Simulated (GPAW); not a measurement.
# Cr (Im-3m) in GPAW: notebook

One crystal, Cr, is run at these levels: AM05, TPSS, PW91, optB88-vdW; tasks: single point.

Everything below comes from runs of GPAW 26.7.0. Logs are shortened: lines on timing, memory, paths and dates and some standing lists are left out, and cuts for length are marked. The log counts tension as positive stress, the text compression.

**1. The crystal as given**

The structure is cubic, space group Im-3m (No. 229). The conventional cell has a = 2.969 Å, b = 2.969 Å, c = 2.969 Å, α = 90.00°, β = 90.00°, γ = 90.00°. Cr (site symmetry m-3m) has 8 Cr at 2.57 Å as nearest neighbours.

**2. Single point, AM05, collinear spin, ferromagnetic start**

run.py

```python
from ase.dft.bandgap import bandgap
from ase.io import read, write
from ase.units import GPa
from gpaw import GPAW, PW, setup_paths

setup_paths.insert(0, '.')

atoms = read('Cr.xyz')
atoms.set_initial_magnetic_moments([3.0])

calc = GPAW(mode=PW(600),
            xc='AM05',
            kpts={'size': (12, 12, 12), 'gamma': True},
            occupations={'name': 'fermi-dirac', 'width': 0.05},
            nbands=11,
            convergence={'density': 1e-05, 'energy': 1e-05},
            maxiter=150,
            txt='gpaw.txt')
atoms.calc = calc
energy = atoms.get_potential_energy()
forces = atoms.get_forces()
stress = atoms.get_stress()
calc.write('gs.gpw')
write('result.traj', atoms)
print(f'Energy: {energy:.6f} eV')
print('Forces (eV/A):')
print(forces.round(4))
print('Stress (GPa):', (stress / GPa).round(3))
print('Moments:', calc.get_magnetic_moments().round(3))
print('Fermi level:', round(calc.get_fermi_level(), 4), 'eV')
print(f'Gap: {bandgap(calc)[0]:.4f} eV, direct: {bandgap(calc, direct=True)[0]:.4f} eV')
```

Cr.xyz

```xyz
1
Lattice="-1.4844496776 1.4844496776 1.4844496776 1.4844496776 -1.4844496776 1.4844496776 1.4844496776 1.4844496776 -1.4844496776" Properties=species:S:1:pos:R:3 pbc="T T T"
Cr     0.0000000000      0.0000000000      0.0000000000
```

Potentials or basis: PAW data sets generated in the run's folder for this functional, pw.

Command:

```sh
> gpaw-setup -f AM05 Cr
> OMP_NUM_THREADS=1 python run.py
```

gpaw.txt:

```text
__  _  _
 | _ |_)|_||  |
 |__||  | ||/\| - 26.7.0

Input parameters:
  mode=PW(ecut=600.0),
  convergence={'density': 1e-05, 'energy': 1e-05},
  kpts=MonkhorstPack(size=(12, 12, 12), gamma=True),
  maxiter=150,
  nbands=11,
  occupations=Occupations(name='fermi-dirac', width=0.05),
  xc=XC(name='AM05')

Diagonalizing LCAO Hamiltonian
Converting LCAO to pw mode

       Cr

Atoms  # Å, Bohr magnetons
|   | symbol |        x |        y |        z |    initial magnetic moments |
|---|--------|----------|----------|----------|-----------------------------|
| 0 |     Cr | 0.000000 | 0.000000 | 0.000000 | ( 0.0000,  0.0000,  3.0000) |

Unit cell  # Å
| periodic |         x |         y |         z |  lengths |     angles |
|----------|-----------|-----------|-----------|----------|------------|
|      yes | -1.484450 |  1.484450 |  1.484450 | 2.571142 | 109.471221 |
|      yes |  1.484450 | -1.484450 |  1.484450 | 2.571142 | 109.471221 |
|      yes |  1.484450 |  1.484450 | -1.484450 | 2.571142 | 109.471221 |

Number of symmetries: 48
Symmetry operations  # r_c * U_cc + t_c -> r_c
|    | kind |            matrix            |
|----|------|------------------------------|
|  0 |  σ   |  1, 1, 1,  0, 0,-1,  0,-1, 0 |
|  1 |  C4  |  1, 1, 1,  0, 0,-1, -1, 0, 0 |
|  2 |  C2  |  1, 1, 1,  0,-1, 0,  0, 0,-1 |
|  3 |  S6  |  1, 1, 1,  0,-1, 0, -1, 0, 0 |
|  4 |  S6  |  1, 1, 1, -1, 0, 0,  0, 0,-1 |
|  5 |  C4  |  1, 1, 1, -1, 0, 0,  0,-1, 0 |
|  6 |  E   |  1, 0, 0,  0, 1, 0,  0, 0, 1 |
|  7 |  σ   |  1, 0, 0,  0, 1, 0, -1,-1,-1 |
|  8 |  σ   |  1, 0, 0,  0, 0, 1,  0, 1, 0 |
|  9 |  C3  |  1, 0, 0,  0, 0, 1, -1,-1,-1 |
| 10 |  C3  |  1, 0, 0, -1,-1,-1,  0, 1, 0 |
| 11 |  σ   |  1, 0, 0, -1,-1,-1,  0, 0, 1 |
| 12 |  σ   |  0, 1, 0,  1, 0, 0,  0, 0, 1 |
| 13 |  C2  |  0, 1, 0,  1, 0, 0, -1,-1,-1 |
| 14 |  C3  |  0, 1, 0,  0, 0, 1,  1, 0, 0 |
| 15 |  S4  |  0, 1, 0,  0, 0, 1, -1,-1,-1 |
| 16 |  S4  |  0, 1, 0, -1,-1,-1,  1, 0, 0 |
| 17 |  C3  |  0, 1, 0, -1,-1,-1,  0, 0, 1 |
| 18 |  C3  |  0, 0, 1,  1, 0, 0,  0, 1, 0 |
| 19 |  S4  |  0, 0, 1,  1, 0, 0, -1,-1,-1 |
| 20 |  σ   |  0, 0, 1,  0, 1, 0,  1, 0, 0 |
| 21 |  C3  |  0, 0, 1,  0, 1, 0, -1,-1,-1 |
| 22 |  C2  |  0, 0, 1, -1,-1,-1,  1, 0, 0 |
| 23 |  S4  |  0, 0, 1, -1,-1,-1,  0, 1, 0 |
| 24 |  C4  |  0, 0,-1,  1, 1, 1,  0,-1, 0 |
| 25 |  σ   |  0, 0,-1,  1, 1, 1, -1, 0, 0 |
| 26 |  S6  |  0, 0,-1,  0,-1, 0,  1, 1, 1 |
| 27 |  C2  |  0, 0,-1,  0,-1, 0, -1, 0, 0 |
| 28 |  C4  |  0, 0,-1, -1, 0, 0,  1, 1, 1 |
| 29 |  S6  |  0, 0,-1, -1, 0, 0,  0,-1, 0 |
| 30 |  S6  |  0,-1, 0,  1, 1, 1,  0, 0,-1 |
| 31 |  C4  |  0,-1, 0,  1, 1, 1, -1, 0, 0 |
| 32 |  C4  |  0,-1, 0,  0, 0,-1,  1, 1, 1 |
| 33 |  S6  |  0,-1, 0,  0, 0,-1, -1, 0, 0 |
| 34 |  σ   |  0,-1, 0, -1, 0, 0,  1, 1, 1 |
| 35 |  C2  |  0,-1, 0, -1, 0, 0,  0, 0,-1 |
| 36 |  C2  | -1, 0, 0,  1, 1, 1,  0, 0,-1 |
| 37 |  S6  | -1, 0, 0,  1, 1, 1,  0,-1, 0 |
| 38 |  S6  | -1, 0, 0,  0, 0,-1,  1, 1, 1 |
| 39 |  C2  | -1, 0, 0,  0, 0,-1,  0,-1, 0 |
| 40 |  C2  | -1, 0, 0,  0,-1, 0,  1, 1, 1 |
| 41 |  i   | -1, 0, 0,  0,-1, 0,  0, 0,-1 |
| 42 |  S4  | -1,-1,-1,  1, 0, 0,  0, 1, 0 |
| 43 |  C3  | -1,-1,-1,  1, 0, 0,  0, 0, 1 |
| 44 |  C3  | -1,-1,-1,  0, 1, 0,  1, 0, 0 |
| 45 |  σ   | -1,-1,-1,  0, 1, 0,  0, 0, 1 |
| 46 |  S4  | -1,-1,-1,  0, 0, 1,  1, 0, 0 |
| 47 |  C2  | -1,-1,-1,  0, 0, 1,  0, 1, 0 |

BZ-sampling:
  Number of BZ points: 1728
  Number of IBZ points: 72

  Monkhorst-Pack size: [12, 12, 12]
  Monkhorst-Pack shift: [0.041666666666666664, 0.041666666666666664, 0.041666666666666664]

K-points  # in reciprocal-cell coordinates
|     |                                coordinates |     weight |
|-----|--------------------------------------------|------------|
|   0 | ( -0.00000000,  -0.00000000,  -0.00000000) | 0.00057870 |
|   1 | (  0.08333333,  -0.00000000,  -0.00000000) | 0.00694444 |
|   2 | (  0.08333333,   0.08333333,  -0.08333333) | 0.00347222 |
|   3 | (  0.16666667,  -0.00000000,  -0.08333333) | 0.01388889 |
|   4 | (  0.16666667,  -0.00000000,  -0.00000000) | 0.00694444 |
|   5 | (  0.16666667,   0.08333333,  -0.08333333) | 0.01388889 |
|   6 | (  0.16666667,   0.16666667,  -0.16666667) | 0.00347222 |
|   7 | (  0.25000000,  -0.08333333,  -0.08333333) | 0.00462963 |
|   8 | (  0.25000000,  -0.00000000,  -0.08333333) | 0.02777778 |
|   9 | (  0.25000000,  -0.00000000,  -0.00000000) | 0.00694444 |
| ... |                                            |            |
|  71 | (  0.50000000,   0.50000000,   0.50000000) | 0.00057870 |

Plane wave coefficients: 466
Cutoff: 600.0 eV

Spin-components: 2 (collinear spins)
Bands:           11
Projectors:      6
Spin-degeneracy: 1
Datatype:        complex128

Parallelization:
  kpt:    1
  domain: 1
  band:   1

Density:
  Valence electrons: 6.0
  Components: 2
  Grid points: [15 15 15]
  Charge: 0.0  # |e|

Potential:
  Grid points: [15 15 15]

species:
  Cr:
    name:    Chromium
    Z:       24.0
    valence: 6
    core:    18
    charge:  0.0  # [|e|]
    compensation charges:
      type: gauss
      rc: 0.35  # [Å]
      lmax: 2
    cutoffs:
      filter: 2.14  # [Å]
      core: 3.04  # [Å]
    projectors
    | kind |    occ | energy [eV] | rcut [Å] |
    |------|--------|-------------|----------|
    |   4s |  1.000 |      -3.949 |    1.164 |
    |   4p |  0.000 |      -0.928 |    1.217 |
    |   3d |  5.000 |      -2.900 |    1.111 |
    |    s |        |      23.263 |    1.164 |
    |    p |        |      26.283 |    1.217 |
    |    d |        |      24.311 |    1.111 |

    Using partial waves for Cr as LCAO basis

Reference energy: -28530.788769  # eV

eigensolver:
  PPCG
  Converge bands: occupied
  niter=2

density mixing:
  MSR1-Mixer
  Pratt-step length: 0.05
  Maximum mixing coefficient: 0.75
  Old densities: 10
  SVD Regularization: 0.005
  Good broyden scale: 1.0
  Trust region scale: 1.0
  Backstep threshold: 4.0
  History deletion threshold: 6.0
  Fourier metric: weight=20.0, sigma=0.015

occupation numbers:
  Fermi-Dirac:
    width: 0.0500  # eV

poisson solver:
  ecut: 4800.0  # eV

xc functional:
  name: AM05 with 2 nearest neighbor stencil

convergence criteria:
- Maximum integral of absolute [dens]ity change: 1e-05 electrons / valence electron
- Maximum [total energy] change in last 3 cyles: 1e-05 eV / valence electron
- Maximum integral of absolute [eigenst]ate change: 4e-08 eV^2 / valence electron
maximum number of iterations: 150

SCF iterations
|iter     | |      energy | eigst |  dens |  magmom |
|---------|-|-------------|-------|-------|---------|
|iter:   1| |   -8.712057 | -0.22 |       |  +2.9978|
|iter:   2| |   -8.743612 | -1.97 | -0.47 |  +2.9196|
|iter:   3| |   -9.393371 | -1.77 | -0.49 |  +1.4004|
|iter:   4| |   -9.579183 | -1.54 | -0.70 |  -0.3142|
|iter:   5| |   -9.608366 | -2.00 | -1.03 |  +0.0763|
|iter:   6| |   -9.593820 | -3.16 | -1.38 |  +0.4141|
|iter:   7| |   -9.612266 | -2.59 | -1.18 |  -0.0496|
|iter:   8| |   -9.612502 | -3.41 | -1.67 |  -0.0466|
|iter:   9| |   -9.612724 | -4.82 | -2.13 |  +0.0014|
|iter:  10| |   -9.612754 | -5.14 | -2.71 |  -0.0064|
|iter:  11| |   -9.612756c| -6.68 | -3.01 |  +0.0005|
|iter:  12| |   -9.612757c| -7.88c| -3.94 |  -0.0001|
|iter:  13| |   -9.612757c| -8.82c| -4.89 |  -0.0000|
|iter:  14| |   -9.612757c| -9.45c| -5.50c|  -0.0000|

Converged in 14 steps
Energy contributions relative to reference atoms: (reference = -28530.788769)

Energy contributions:
  Kinetic:         -26.733923
  Coulomb:          18.893299
  Zero:              0.197455
  External:          0.000000
  Xc:               -1.966488
  Entropy:          -0.006201
  Spinorbit:         0.000000
  ----------------------------
  Free energy:      -9.615857
  Extrapolated:     -9.612757

dipole moment: (-3.682992, -3.682992, -3.682992)  # |e|*Ang

Total magnetic moment: (0.000000, 0.000000, -0.000001)

Local magnetic moments
|        x |        y |        z |
|----------|----------|----------|
| 0.000000 | 0.000000 | 0.000001 |  # Cr   0

Fermi level: 9.359
Eigenvalues  # (at kpt = [-0.000, -0.000, -0.000])
| band index |      eig [eV] | occ [0-1] |      eig [eV] | occ [0-1] |
|------------|---------------|-----------|---------------|-----------|
|          0 |         2.071 |     1.000 |         2.071 |     1.000 |
|          1 |         8.649 |     1.000 |         8.649 |     1.000 |
|          2 |         8.649 |     1.000 |         8.649 |     1.000 |
|          3 |         8.649 |     1.000 |         8.649 |     1.000 |
|          4 |        10.295 |     0.000 |        10.295 |     0.000 |
|          5 |        10.295 |     0.000 |        10.295 |     0.000 |
|          6 |        20.014 |     0.000 |        20.014 |     0.000 |
|          7 |        20.014 |     0.000 |        20.014 |     0.000 |
|          8 |        20.014 |     0.000 |        20.014 |     0.000 |
|          9 |        28.706 |     0.000 |        28.706 |     0.000 |
|         10 |        31.374 |     0.000 |        31.374 |     0.000 |

No gap
No difference between direct/indirect transitions

Forces  # eV/Ang
|        x |        y |        z |
|----------|----------|----------|
| -0.00000 | -0.00000 | -0.00000 |  # Cr   0

Stress tensor  # eV/Ang^3
|         x |         y |         z |
|-----------|-----------|-----------|
|  0.206452 |  0.000000 | -0.000000 |
|  0.000000 |  0.206452 | -0.000000 |
| -0.000000 | -0.000000 |  0.206452 |

# Writing to gs.gpw (mode='')
```

Run time: 25 s. Hardware: 1 thread of Intel Xeon Platinum 8375C at 2.90GHz (Ice Lake), shared host; peak memory 0.14 GiB.

What came out:

- Free energy: -9.6159 eV
- Pressure: -33.1 GPa
- Band gap on the k mesh: none (metal or under the smearing width)
- Net moment: 0.00 μB per cell

Caveat: the starting moments collapsed, and a magnetic state may lie lower; the pressure on the cell as given is tens of GPa.

**3. Single point, TPSS, collinear spin, ferromagnetic start**

run.py, as its differences from that of step 2:

```diff
@@ -3,5 +3,3 @@
 from ase.units import GPa
-from gpaw import GPAW, PW, setup_paths
-
-setup_paths.insert(0, '.')
+from gpaw import GPAW, PW
 
@@ -11,3 +9,3 @@
 calc = GPAW(mode=PW(600),
-            xc='AM05',
+            xc='MGGA_X_TPSS+MGGA_C_TPSS',
             kpts={'size': (12, 12, 12), 'gamma': True},
@@ -16,2 +14,3 @@
             convergence={'density': 1e-05, 'energy': 1e-05},
+            eigensolver='davidson',
             maxiter=150,
```

Cr.xyz is that of step 2.

Potentials or basis: GPAW PAW data sets (gpaw-data 1.2.1), pw.

Command:

```sh
> OMP_NUM_THREADS=1 python run.py
```

Wall time 76 s (1 thread of Intel Xeon Platinum 8375C at 2.90GHz (Ice Lake), shared host); peak memory 0.21 GiB.

Results (log left out):

- Free energy: -16.4480 eV
- Pressure: -30.4 GPa
- Band gap on the k mesh: none (metal or under the smearing width)
- Net moment: 0.00 μB per cell

Levels at points of the mesh, in eV from the Fermi level:
Spin up:
```csv
k point,band 1,band 2,band 3,band 4,band 5,band 6,band 7
"(0.00, 0.00, 0.00)",-7.28,-0.75,-0.75,-0.75,1.07,1.07,10.32
"(0.50, 0.50, 0.00)",-3.75,-2.03,0.95,1.02,1.34,2.35,8.62
"(0.50, 0.50, 0.50)",-3.49,-3.49,2.02,2.02,2.02,9.13,9.13
```
Spin down:
```csv
k point,band 1,band 2,band 3,band 4,band 5,band 6,band 7
"(0.00, 0.00, 0.00)",-7.28,-0.75,-0.75,-0.75,1.07,1.07,10.32
"(0.50, 0.50, 0.00)",-3.75,-2.03,0.95,1.02,1.34,2.35,8.62
"(0.50, 0.50, 0.50)",-3.49,-3.49,2.02,2.02,2.02,9.13,9.13
```

Caveat: the starting moments collapsed, and a magnetic state may lie lower; the pressure on the cell as given is tens of GPa; the PAW data sets were made with another functional, which shifts forces and pressure a little.

**4. Single point, PW91, collinear spin, ferromagnetic start**

run.py, as its differences from that of step 3:

```diff
@@ -3,3 +3,5 @@
 from ase.units import GPa
-from gpaw import GPAW, PW
+from gpaw import GPAW, PW, setup_paths
+
+setup_paths.insert(0, '.')
 
@@ -9,3 +11,3 @@
 calc = GPAW(mode=PW(600),
-            xc='MGGA_X_TPSS+MGGA_C_TPSS',
+            xc='GGA_X_PW91+GGA_C_PW91',
             kpts={'size': (12, 12, 12), 'gamma': True},
@@ -14,3 +16,2 @@
             convergence={'density': 1e-05, 'energy': 1e-05},
-            eigensolver='davidson',
             maxiter=150,
```

Cr.xyz is that of step 3.

Potentials or basis: PAW data sets generated in the run's folder for this functional, pw.

Command:

```sh
> gpaw-setup -f GGA_X_PW91+GGA_C_PW91 Cr
> OMP_NUM_THREADS=1 python run.py
```

Wall time 31 s (1 thread of Intel Xeon Platinum 8375C at 2.90GHz (Ice Lake), shared host); peak memory 0.14 GiB.

It converged, with:

```
Free energy            : -9.2346 eV
Pressure               : -25.7 GPa
Band gap on the k mesh : none (metal or under the smearing width)
Net moment             : 0.00 μB per cell
```

Levels at points of the mesh, in eV from the Fermi level:
Spin up:
```csv
k point,band 1,band 2,band 3,band 4,band 5,band 6,band 7
"(0.00, 0.00, 0.00)",-7.25,-0.75,-0.75,-0.75,0.97,0.97,11.04
"(0.50, 0.50, 0.00)",-3.74,-2.01,0.95,1.00,1.23,2.35,8.55
"(0.50, 0.50, 0.50)",-3.50,-3.50,2.03,2.03,2.03,9.24,9.24
```
Spin down:
| k point | band 1 | band 2 | band 3 | band 4 | band 5 | band 6 | band 7 |
| --- | --- | --- | --- | --- | --- | --- | --- |
| (0.00, 0.00, 0.00) | -7.25 | -0.75 | -0.75 | -0.75 | 0.97 | 0.97 | 11.04 |
| (0.50, 0.50, 0.00) | -3.74 | -2.01 | 0.95 | 1.00 | 1.23 | 2.35 | 8.55 |
| (0.50, 0.50, 0.50) | -3.50 | -3.50 | 2.03 | 2.03 | 2.03 | 9.24 | 9.24 |

Caveat: the starting moments collapsed, and a magnetic state may lie lower.

**5. Single point, optB88-vdW, collinear spin, ferromagnetic start**

run.py, as its differences from that of step 4:

```diff
@@ -2,6 +2,3 @@
 from ase.io import read, write
-from ase.units import GPa
-from gpaw import GPAW, PW, setup_paths
-
-setup_paths.insert(0, '.')
+from gpaw import GPAW, PW
 
@@ -11,3 +8,3 @@
 calc = GPAW(mode=PW(600),
-            xc='GGA_X_PW91+GGA_C_PW91',
+            xc={'name': 'optB88-vdW', 'backend': 'libvdwxc'},
             kpts={'size': (12, 12, 12), 'gamma': True},
@@ -17,2 +14,3 @@
             maxiter=150,
+            legacy_gpaw=True,
             txt='gpaw.txt')
@@ -21,3 +19,2 @@
 forces = atoms.get_forces()
-stress = atoms.get_stress()
 calc.write('gs.gpw')
@@ -27,3 +24,2 @@
 print(forces.round(4))
-print('Stress (GPa):', (stress / GPa).round(3))
 print('Moments:', calc.get_magnetic_moments().round(3))
```

Cr.xyz is that of step 4.

Potentials or basis: GPAW PAW data sets (gpaw-data 1.2.1), pw.

Command:

```sh
> OMP_NUM_THREADS=1 python run.py
```

It took 22 s on 1 thread of Intel Xeon Platinum 8375C at 2.90GHz (Ice Lake), shared host; peak memory 0.18 GiB.

Results (log left out):

| Item | Value |
| --- | --- |
| Free energy | -24.6345 eV |
| Band gap on the k mesh | none (metal or under the smearing width) |
| Net moment | 0.00 μB per cell |

Levels at points of the mesh, in eV from the Fermi level:
Spin up:
| k point | band 1 | band 2 | band 3 | band 4 | band 5 | band 6 | band 7 |
| --- | --- | --- | --- | --- | --- | --- | --- |
| (0.00, 0.00, 0.00) | -7.13 | -0.78 | -0.78 | -0.78 | 0.97 | 0.97 | 10.62 |
| (0.50, 0.50, 0.00) | -3.70 | -2.03 | 0.93 | 1.14 | 1.22 | 2.30 | 8.56 |
| (0.50, 0.50, 0.50) | -3.46 | -3.46 | 1.98 | 1.98 | 1.98 | 9.20 | 9.20 |
Spin down:
| k point | band 1 | band 2 | band 3 | band 4 | band 5 | band 6 |
| --- | --- | --- | --- | --- | --- | --- |
| (0.00, 0.00, 0.00) | -7.13 | -0.78 | -0.78 | -0.78 | 0.97 | 0.97 |
| (0.50, 0.50, 0.00) | -3.70 | -2.03 | 0.93 | 1.14 | 1.22 | 2.30 |
| (0.50, 0.50, 0.50) | -3.46 | -3.46 | 1.98 | 1.98 | 1.98 | 9.20 |

Caveat: the starting moments collapsed, and a magnetic state may lie lower; the PAW data sets were made with another functional, which shifts forces and pressure a little.
